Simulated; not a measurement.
# HfPt: what the functional changes

How much do pressure and electronic structure of HfPt hang on the functional? The cell is held and solved under LDA, PBEsol, r²SCAN. Some runs scale the volume too.

Method: DFT, scalar-relativistic, functionals as named in each step.

**1. The starting structure**

It takes space group Pm-3m (No. 221, cubic). The conventional cell has a = 3.230 Å, b = 3.230 Å, c = 3.230 Å, α = 90.00°, β = 90.00°, γ = 90.00°. Hf (site symmetry m-3m) is surrounded by 8 Pt at 2.80 Å. Pt (site symmetry m-3m) is surrounded by 8 Hf at 2.80 Å.

Structure file:

```
Hf Pt
1.0
     3.23000    0.00000    0.00000
     0.00000    3.23000    0.00000
     0.00000    0.00000    3.23000
Hf Pt
1 1
Direct
  0.00000 0.00000 0.00000
  0.50000 0.50000 0.50000
```

Atoms are numbered in the order of the input: Hf1, Pt2.

**2. LDA, LAPW**

input.yaml reads:

```yaml
crystal:
  lattice:
    - [3.23, 0.0, 0.0]
    - [0.0, 3.23, 0.0]
    - [0.0, 0.0, 3.23]
  atoms:
    - { symbol: Hf, position: [0.0, 0.0, 0.0] }
    - { symbol: Pt, position: [0.5, 0.5, 0.5] }
kpoints:
  mp_grid: { grid: [11, 11, 11] }
  band_path:
    path:
      - [0.0, 0.0, 0.0]
      - [0.0, 0.5, 0.0]
      - [0.5, 0.5, 0.0]
      - [0.0, 0.0, 0.0]
      - [0.5, 0.5, 0.5]
      - [0.0, 0.5, 0.0]
      - [0.5, 0.5, 0.5]
      - [0.5, 0.5, 0.0]
    npoints: 5
scf:
  occupations: { method: fermi_dirac, width: 0.03 }
hamiltonian:
  xc: lda
  pseudopotentials: { kind: all_electron, lapw: { basis_error: 0.001 } }
output:
  forces: true
  stress: true
  eigenvalues: true
```

Started as:

```sh
> dft run input.yaml --threads 1 --pin off --max-ram 2048MiB --backend cpu --events-out ev --progress --plain --runs-dir out
```

What it wrote, shortened:

```text
LAPW: plane waves up to 8.488 Å⁻¹, error target 1.0e-3 eV per atom; small_component_spin mean_spin; Hf in spheres of 1.420 Å, 42 of its electrons in bands, Dirac shells []; Pt in spheres of 1.377 Å, 42 of its electrons in bands, Dirac shells []
[...]
Pseudopotentials: kind: all_electron
Pseudopotential: Hf, LAPW, valence charge 42, Koelling and Harmon's equation, gaussian nucleus
Pseudopotential: Pt, LAPW, valence charge 42, Koelling and Harmon's equation, gaussian nucleus
Functional definition: SPW92
[...]
Crystal: 2 atoms, lattice volume = 33.698 Å³
Basis set: ecut = 274.49119814083707 eV, 365 PW (Γ), exchange–correlation at level 2
Bands: 51, of which v1, the nominal top of the filled ones, is band 42 counted from 1 (41 counted from 0)
Symmetry: 48 space group operations
Space group: Pm-3m (ITA 221), of the structure as read, at distance tolerance 3.2e-5 Å
k-points: 56 of 1331
[...]
SCF iter   1: F=—  HF=-910688.036054 eV  |F-HF|=—  |Δ(HF+E_count)|=         —  Δρ=3.76e-2  dr2=4.15e-1  ethr=4.94e-4  ⟨swp⟩=2.7  Hψ=17355  notcnv=0
[...]
the basis was enlarged: its passes take 123.9 KiB over the memory plan, 1 of 1 planned eigensolver slots
[...]
SCF iter  11: F=-910687.274020 eV  HF=-910687.274020 eV  |F-HF|=3.49e-10  |Δ(HF+E_count)|=   7.00e-8  Δρ=3.11e-6  dr2=2.20e-9  ethr=2.38e-10  ⟨swp⟩=2.0  Hψ=8407  notcnv=0
[...]
NSCF: frozen V_eff on 36 k-points
SCF converged after 11 iterations
Free energy (F): -910687.274020 eV
[...]
E sigma→0 (E₀):  -910687.270958 eV
Entropy (-TS):   -0.006125 eV (-3.063 meV/atom)
Fermi energy:    26.767153 eV
[...]
--- Forces (eV/Å), atoms counted from 1 ---
  atom   1  Hf    -0.00000000     0.00000000    -0.00000000
  atom   2  Pt     0.00000000     0.00000000    -0.00000000
[...]
--- Stress (GPa, compression-positive) ---
        7.696505       0.000000       0.000000
        0.000000       7.696505       0.000000
        0.000000       0.000000       7.696505
  P = ⅓ Tr σ = 7.6965 GPa (76.965 kbar)
--- Band table (eV; the first three rows and the last of 56) ---
[...]
```

Wall time 19 s (1 thread of Intel Xeon 6975P-C (Granite Rapids), shared host).

This run gives: pressure 7.70 GPa; no gap.

**3. LDA, PAW**

Edit input.yaml of step 2 so:

```diff
@@ -25,3 +25,3 @@
   xc: lda
-  pseudopotentials: { kind: all_electron, lapw: { basis_error: 0.001 } }
+  pseudopotentials: { kind: paw }
 output:
@@ -30 +30,6 @@
   eigenvalues: true
+  efg: { contact_densities: true }
+  write_density: true
+  write_potential: true
+  elf: true
+  volumetric_format: npy
```

Started as:

```sh
> dft run input.yaml --threads 1 --pin off --max-ram 2048MiB --backend cpu --events-out ev --progress --plain --runs-dir out
```

What it wrote, shortened:

```text
Hf, Pt: output.efg is read without spin–orbit coupling, which moves field gradients at and beside such atoms by some per cent and up to a factor of two; PAW files take it under magnetization.noncollinear and magnetization.spin_orbit
[...]
Pseudopotentials: kind: paw
Pseudopotential: Hf, paw, valence charge 26, recommended cutoff 420 eV (normal)
Pseudopotential: Pt, paw, valence charge 18, recommended cutoff 420 eV (normal)
[... 1 set-up line as earlier in the session ...]
[...]
Crystal: 2 atoms, lattice volume = 33.698 Å³
Basis set: ecut = 420 eV, 691 PW (Γ)
Bands: 27, of which v1, the nominal top of the filled ones, is band 22 counted from 1 (21 counted from 0)
[... 2 set-up lines as earlier in the session ...]
k-points: 56 of 1331
[...]
Free energy (F): -27723.721370 eV
[...]
E sigma→0 (E₀):  -27723.718309 eV
Entropy (-TS):   -0.006122 eV (-3.061 meV/atom)
Fermi energy:    24.090552 eV
[...]
--- Forces (eV/Å), atoms counted from 1 ---
  atom   1  Hf    -0.00000000     0.00000000    -0.00000000
  atom   2  Pt     0.00000000     0.00000000    -0.00000000
[...]
--- Stress (GPa, compression-positive) ---
        7.649787       0.000000       0.000000
       -0.000000       7.649787       0.000000
        0.000000       0.000000       7.649787
  P = ⅓ Tr σ = 7.6498 GPa (76.498 kbar)
--- PAW observables at the nuclei: V_zz in 10²¹ V/m², potentials from the cell's mean, atoms counted from 1 ---
  atom   1  Hf V_zz =    +0.000000   η = 0.0000   by run symmetry: forbidden
            electrostatic potential = -14190.244284 V   contact ρ = 7500254.618882 e/Å³
  atom   2  Pt V_zz =    +0.000000   η = 0.0000   by run symmetry: forbidden
            electrostatic potential = -16127.082522 V   contact ρ = 12038869.762044 e/Å³
--- Band table (eV; the first three rows and the last of 56) ---
[... band rows left out ...]
[...]
```

It took 3.9 s on 1 thread of Intel Xeon 6975P-C (Granite Rapids), shared host.

In short: pressure 7.65 GPa; no gap.

**4. PBEsol, LAPW**

Edit input.yaml of step 3 so:

```diff
@@ -24,4 +24,4 @@
 hamiltonian:
-  xc: lda
-  pseudopotentials: { kind: paw }
+  xc: pbesol
+  pseudopotentials: { kind: all_electron, lapw: { basis_error: 0.001 } }
 output:
@@ -30,6 +30 @@
   eigenvalues: true
-  efg: { contact_densities: true }
-  write_density: true
-  write_potential: true
-  elf: true
-  volumetric_format: npy
```

Started as:

```sh
> dft run input.yaml --threads 1 --pin off --max-ram 2048MiB --backend cpu --events-out ev --progress --plain --runs-dir out
```

What it wrote, shortened:

```text
LAPW: plane waves up to 8.489 Å⁻¹, error target 1.0e-3 eV per atom; small_component_spin mean_spin; Hf in spheres of 1.420 Å, 42 of its electrons in bands, Dirac shells []; Pt in spheres of 1.377 Å, 42 of its electrons in bands, Dirac shells []
[...]
[... 3 set-up lines as earlier in the session ...]
Functional definition: PBEsol
[...]
Crystal: 2 atoms, lattice volume = 33.698 Å³
Basis set: ecut = 274.5837454222501 eV, 365 PW (Γ), exchange–correlation at level 2
Bands: 51, of which v1, the nominal top of the filled ones, is band 42 counted from 1 (41 counted from 0)
[... 2 set-up lines as earlier in the session ...]
k-points: 56 of 1331
[...]
the basis was enlarged: its passes take 123.5 KiB over the memory plan, 1 of 1 planned eigensolver slots
[...]
SCF iter  12: F=-910946.885705 eV  HF=-910946.885705 eV  |F-HF|=1.59e-8  |Δ(HF+E_count)|=   1.51e-8  Δρ=4.76e-6  dr2=8.35e-9  ethr=1.74e-10  ⟨swp⟩=2.0  Hψ=8406  notcnv=0
[...]
NSCF: frozen V_eff on 36 k-points
SCF converged after 12 iterations
Free energy (F): -910946.885705 eV
[...]
E sigma→0 (E₀):  -910946.882346 eV
Entropy (-TS):   -0.006719 eV (-3.359 meV/atom)
Fermi energy:    26.963962 eV
[...]
--- Forces (eV/Å), atoms counted from 1 ---
  atom   1  Hf    -0.00000000     0.00000000    -0.00000000
  atom   2  Pt     0.00000000    -0.00000000    -0.00000000
[...]
--- Stress (GPa, compression-positive) ---
       13.092605       0.000000       0.000000
        0.000000      13.092605       0.000000
        0.000000       0.000000      13.092605
  P = ⅓ Tr σ = 13.0926 GPa (130.926 kbar)
--- Band table (eV; the first three rows and the last of 56) ---
[...]
```

Wall time 21 s (1 thread of Intel Xeon 6975P-C (Granite Rapids), shared host).

Result: pressure 13.09 GPa; no gap.

**5. PBEsol, PAW**

Edit input.yaml of step 4 so:

```diff
@@ -25,3 +25,3 @@
   xc: pbesol
-  pseudopotentials: { kind: all_electron, lapw: { basis_error: 0.001 } }
+  pseudopotentials: { kind: paw }
 output:
@@ -30 +30,2 @@
   eigenvalues: true
+  efg: { contact_densities: true }
```

Started as:

```sh
> dft run input.yaml --threads 1 --pin off --max-ram 2048MiB --backend cpu --events-out ev --progress --plain --runs-dir out
```

What it wrote, shortened:

```text
Hf, Pt: output.efg is read without spin–orbit coupling, which moves field gradients at and beside such atoms by some per cent and up to a factor of two; PAW files take it under magnetization.noncollinear and magnetization.spin_orbit
[...]
[... 4 set-up lines as earlier in the session ...]
[...]
Crystal: 2 atoms, lattice volume = 33.698 Å³
Basis set: ecut = 420 eV, 691 PW (Γ), exchange–correlation on 48×48×48 points (8 copies of the dense FFT grid, shifted against one another)
Bands: 27, of which v1, the nominal top of the filled ones, is band 22 counted from 1 (21 counted from 0)
[... 2 set-up lines as earlier in the session ...]
k-points: 56 of 1331
[...]
Free energy (F): -27983.651182 eV
[...]
E sigma→0 (E₀):  -27983.647828 eV
Entropy (-TS):   -0.006708 eV (-3.354 meV/atom)
Fermi energy:    24.289917 eV
[...]
--- Forces (eV/Å), atoms counted from 1 ---
  atom   1  Hf    -0.00000000     0.00000000    -0.00000000
  atom   2  Pt     0.00000000     0.00000000     0.00000000
[...]
--- Stress (GPa, compression-positive) ---
       13.070942       0.000000       0.000000
       -0.000000      13.070942       0.000000
        0.000000      -0.000000      13.070942
  P = ⅓ Tr σ = 13.0709 GPa (130.709 kbar)
--- PAW observables at the nuclei: V_zz in 10²¹ V/m², potentials from the cell's mean, atoms counted from 1 ---
  atom   1  Hf V_zz =    +0.000000   η = 0.0000   by run symmetry: forbidden
            electrostatic potential = -14190.038453 V   contact ρ = 7519121.635764 e/Å³
  atom   2  Pt V_zz =    +0.000000   η = 0.0000   by run symmetry: forbidden
            electrostatic potential = -16126.928543 V   contact ρ = 12069633.186160 e/Å³
--- Band table (eV; the first three rows and the last of 56) ---
[... band rows left out ...]
[...]
```

Wall time 3.9 s (1 thread of Intel Xeon 6975P-C (Granite Rapids), shared host).

In short: pressure 13.07 GPa; no gap.

**6. r²SCAN, LAPW**

Edit input.yaml of step 5 so:

```diff
@@ -24,4 +24,4 @@
 hamiltonian:
-  xc: pbesol
-  pseudopotentials: { kind: paw }
+  xc: r2scan
+  pseudopotentials: { kind: all_electron, lapw: { basis_error: 0.001 } }
 output:
@@ -30,2 +30 @@
   eigenvalues: true
-  efg: { contact_densities: true }
```

Started as:

```sh
> dft run input.yaml --threads 1 --pin off --max-ram 2048MiB --backend cpu --events-out ev --progress --plain --runs-dir out
```

What it wrote, shortened:

```text
LAPW: plane waves up to 8.490 Å⁻¹, error target 1.0e-3 eV per atom; small_component_spin mean_spin; Hf in spheres of 1.420 Å, 42 of its electrons in bands, Dirac shells []; Pt in spheres of 1.377 Å, 42 of its electrons in bands, Dirac shells []
[...]
[... 3 set-up lines as earlier in the session ...]
Functional definition: r2SCAN
[...]
Crystal: 2 atoms, lattice volume = 33.698 Å³
Basis set: ecut = 274.65181427934743 eV, 365 PW (Γ), exchange–correlation at level 3
Bands: 51, of which v1, the nominal top of the filled ones, is band 42 counted from 1 (41 counted from 0)
[... 2 set-up lines as earlier in the session ...]
k-points: 56 of 1331
[...]
the basis was enlarged: its passes take 5.0 MiB over the memory plan, 1 of 1 planned eigensolver slots
[...]
SCF iter  12: F=-911311.713679 eV  HF=-911311.713679 eV  |F-HF|=1.05e-8  |Δ(HF+E_count)|=   4.78e-8  Δρ=4.58e-6  dr2=9.08e-9  dr2_τ=1.54e-8  ethr=8.02e-11  ⟨swp⟩=3.0  Hψ=8660  notcnv=0
[...]
NSCF: frozen V_eff on 36 k-points
SCF converged after 12 iterations
Free energy (F): -911311.713679 eV
[...]
E sigma→0 (E₀):  -911311.711387 eV
Entropy (-TS):   -0.004583 eV (-2.291 meV/atom)
Fermi energy:    27.092839 eV
[...]
--- Forces (eV/Å), atoms counted from 1 ---
  atom   1  Hf    -0.00000000    -0.00000000    -0.00000000
  atom   2  Pt    -0.00000000     0.00000000    -0.00000000
[...]
--- Stress (GPa, compression-positive) ---
       18.186150       0.000000       0.000000
        0.000000      18.186150      -0.000000
        0.000000      -0.000000      18.186150
  P = ⅓ Tr σ = 18.1861 GPa (181.861 kbar)
--- Band table (eV; the first three rows and the last of 56) ---
[...]
```

It took 24 s on 1 thread of Intel Xeon 6975P-C (Granite Rapids), shared host.

Read from it: pressure 18.19 GPa; no gap.

**7. r²SCAN, PAW**

Edit input.yaml of step 6 so:

```diff
@@ -25,3 +25,3 @@
   xc: r2scan
-  pseudopotentials: { kind: all_electron, lapw: { basis_error: 0.001 } }
+  pseudopotentials: { kind: paw }
 output:
@@ -30 +30,6 @@
   eigenvalues: true
+  efg: { contact_densities: true }
+  write_density: true
+  write_potential: true
+  elf: true
+  volumetric_format: npy
```

Started as:

```sh
> dft run input.yaml --threads 1 --pin off --max-ram 2048MiB --backend cpu --events-out ev --progress --plain --runs-dir out
```

What it wrote, shortened:

```text
Hf, Pt: output.efg is read without spin–orbit coupling, which moves field gradients at and beside such atoms by some per cent and up to a factor of two; PAW files take it under magnetization.noncollinear and magnetization.spin_orbit
[...]
[... 1 set-up line as earlier in the session ...]
Pseudopotential: Hf, paw, valence charge 26, recommended cutoff 500 eV (meta_gga)
Pseudopotential: Pt, paw, valence charge 18, recommended cutoff 500 eV (meta_gga)
[... 1 set-up line as earlier in the session ...]
[...]
Crystal: 2 atoms, lattice volume = 33.698 Å³
Basis set: ecut = 500 eV, 847 PW (Γ), exchange–correlation on 96×96×96 points (64 copies of the dense FFT grid, shifted against one another)
Bands: 27, of which v1, the nominal top of the filled ones, is band 22 counted from 1 (21 counted from 0)
[... 2 set-up lines as earlier in the session ...]
[...]
Free energy (F): -28271.727227 eV
[...]
E sigma→0 (E₀):  -28271.724960 eV
Entropy (-TS):   -0.004535 eV (-2.267 meV/atom)
Fermi energy:    24.429892 eV
[...]
--- Forces (eV/Å), atoms counted from 1 ---
  atom   1  Hf    -0.00000000     0.00000000    -0.00000000
  atom   2  Pt     0.00000000    -0.00000000    -0.00000000
[...]
--- Stress (GPa, compression-positive) ---
       18.200321      -0.000000       0.000000
        0.000000      18.200321      -0.000000
        0.000000       0.000000      18.200321
  P = ⅓ Tr σ = 18.2003 GPa (182.003 kbar)
--- PAW observables at the nuclei: V_zz in 10²¹ V/m², potentials from the cell's mean, atoms counted from 1 ---
  atom   1  Hf V_zz =    -0.000000   η = 0.0000   by run symmetry: forbidden
            electrostatic potential = -14190.925624 V   contact ρ = 7525118.595891 e/Å³
  atom   2  Pt V_zz =    +0.000000   η = 0.0000   by run symmetry: forbidden
            electrostatic potential = -16127.325456 V   contact ρ = 12079477.140177 e/Å³
--- Band table (eV; the first three rows and the last of 56) ---
[... band rows left out ...]
[...]
```

Wall time 6.2 s (1 thread of Intel Xeon 6975P-C (Granite Rapids), shared host).

Result: pressure 18.20 GPa; no gap.

**8. r²SCAN, LAPW, volume × 0.96**

input.yaml reads:

```yaml
crystal:
  lattice:
    - [3.186346, 0.0, 0.0]
    - [0.0, 3.186346, 0.0]
    - [0.0, 0.0, 3.186346]
  atoms:
    - { symbol: Hf, position: [0.0, 0.0, 0.0] }
    - { symbol: Pt, position: [0.5, 0.5, 0.5] }
kpoints:
  mp_grid: { grid: [11, 11, 11] }
scf:
  occupations: { method: fermi_dirac, width: 0.03 }
hamiltonian:
  xc: r2scan
  pseudopotentials: { kind: all_electron, lapw: { basis_error: 0.001 } }
output:
  forces: true
  stress: true
  eigenvalues: true
```

Started as:

```sh
> dft run input.yaml --threads 1 --pin off --max-ram 2048MiB --backend cpu --events-out ev --progress --plain --runs-dir out
```

What it wrote, shortened:

```text
LAPW: plane waves up to 8.635 Å⁻¹, error target 1.0e-3 eV per atom; small_component_spin mean_spin; Hf in spheres of 1.402 Å, 42 of its electrons in bands, Dirac shells []; Pt in spheres of 1.358 Å, 42 of its electrons in bands, Dirac shells []
[...]
[... 4 set-up lines as earlier in the session ...]
[...]
Crystal: 2 atoms, lattice volume = 32.350 Å³
Basis set: ecut = 284.0726677431306 eV, 365 PW (Γ), exchange–correlation at level 3
Bands: 51, of which v1, the nominal top of the filled ones, is band 42 counted from 1 (41 counted from 0)
[... 2 set-up lines as earlier in the session ...]
k-points: 56 of 1331
[...]
the basis was enlarged: its passes take 5.1 MiB over the memory plan, 1 of 1 planned eigensolver slots
[...]
SCF iter  11: F=-911311.513989 eV  HF=-911311.513989 eV  |F-HF|=2.10e-9  |Δ(HF+E_count)|=   1.73e-8  Δρ=3.53e-6  dr2=3.39e-9  dr2_τ=9.58e-9  ethr=3.50e-11  ⟨swp⟩=2.9  Hψ=8507  notcnv=0
[...]
SCF converged after 11 iterations
Free energy (F): -911311.513989 eV
[...]
E sigma→0 (E₀):  -911311.510681 eV
Entropy (-TS):   -0.006616 eV (-3.308 meV/atom)
Fermi energy:    28.357287 eV
[...]
--- Forces (eV/Å), atoms counted from 1 ---
  atom   1  Hf    -0.00000000     0.00000000    -0.00000000
  atom   2  Pt    -0.00000000     0.00000000    -0.00000000
[...]
--- Stress (GPa, compression-positive) ---
       29.570475       0.000000       0.000000
        0.000000      29.570475       0.000000
        0.000000       0.000000      29.570475
  P = ⅓ Tr σ = 29.5705 GPa (295.705 kbar)
--- Band table (eV; the first three rows and the last of 56) ---
[...]
```

Run time: 19 s. Hardware: 1 thread of Intel Xeon 6975P-C (Granite Rapids), shared host.

Result: pressure 29.57 GPa; no gap.

**9. r²SCAN, PAW, volume × 0.96**

Edit input.yaml of step 8 so:

```diff
@@ -14,3 +14,3 @@
   xc: r2scan
-  pseudopotentials: { kind: all_electron, lapw: { basis_error: 0.001 } }
+  pseudopotentials: { kind: paw }
 output:
@@ -19 +19,2 @@
   eigenvalues: true
+  efg: { contact_densities: true }
```

Started as:

```sh
> dft run input.yaml --threads 1 --pin off --max-ram 2048MiB --backend cpu --events-out ev --progress --plain --runs-dir out
```

What it wrote, shortened:

```text
Hf, Pt: output.efg is read without spin–orbit coupling, which moves field gradients at and beside such atoms by some per cent and up to a factor of two; PAW files take it under magnetization.noncollinear and magnetization.spin_orbit
[...]
[... 4 set-up lines as earlier in the session ...]
[...]
Crystal: 2 atoms, lattice volume = 32.350 Å³
Basis set: ecut = 500 eV, 799 PW (Γ), exchange–correlation on 96×96×96 points (64 copies of the dense FFT grid, shifted against one another)
Bands: 27, of which v1, the nominal top of the filled ones, is band 22 counted from 1 (21 counted from 0)
[... 2 set-up lines as earlier in the session ...]
[...]
Free energy (F): -28271.527390 eV
[...]
E sigma→0 (E₀):  -28271.524086 eV
Entropy (-TS):   -0.006609 eV (-3.305 meV/atom)
Fermi energy:    25.581854 eV
[...]
--- Forces (eV/Å), atoms counted from 1 ---
  atom   1  Hf    -0.00000000     0.00000000    -0.00000000
  atom   2  Pt     0.00000000    -0.00000000     0.00000000
[...]
--- Stress (GPa, compression-positive) ---
       29.588124       0.000000       0.000000
        0.000000      29.588124       0.000000
        0.000000       0.000000      29.588124
  P = ⅓ Tr σ = 29.5881 GPa (295.881 kbar)
--- PAW observables at the nuclei: V_zz in 10²¹ V/m², potentials from the cell's mean, atoms counted from 1 ---
  atom   1  Hf V_zz =    +0.000000   η = 0.0000   by run symmetry: forbidden
            electrostatic potential = -14192.356694 V   contact ρ = 7525125.387123 e/Å³
  atom   2  Pt V_zz =    +0.000000   η = 0.0000   by run symmetry: forbidden
            electrostatic potential = -16128.526675 V   contact ρ = 12079503.978334 e/Å³
--- Band table (eV; the first three rows and the last of 56) ---
[... band rows left out ...]
[...]
```

It took 5 s on 1 thread of Intel Xeon 6975P-C (Granite Rapids), shared host.

Read from it: pressure 29.59 GPa; no gap.

**10. Functionals side by side**

```
                        run  pressure (GPa)  SCF cycles, all passes
                  LDA, LAPW            7.70                      11
                   LDA, PAW            7.65                       6
               PBEsol, LAPW           13.09                      12
                PBEsol, PAW           13.07                       7
               r²SCAN, LAPW           18.19                      12
                r²SCAN, PAW           18.20                       7
r²SCAN, LAPW, volume × 0.96           29.57                      11
 r²SCAN, PAW, volume × 0.96           29.59                       8
```

**11. What came out**

| quantity | value |
| --- | --- |
| pressure, LDA (LAPW) | 7.70 GPa |
| pressure, PBEsol (LAPW) | 13.09 GPa |
| pressure, r²SCAN (LAPW) | 18.19 GPa |
| pressure, r²SCAN, LAPW, volume × 0.96 | 29.57 GPa |

What this shows: At the same cell the pressure rises in the order LDA (7.7 GPa) < PBEsol (13.1 GPa) < r²SCAN (18.2 GPa) (LAPW): the lower it is, the smaller the cell that the functional wants. Over the pairs set side by side here (LDA, PBEsol, r²SCAN, r²SCAN), PAW stays within 0.05 GPa of LAPW. Spin-orbit coupling is left out, though the cell holds Pt; in elements this heavy it can shift bands and gaps by tenths of an eV.
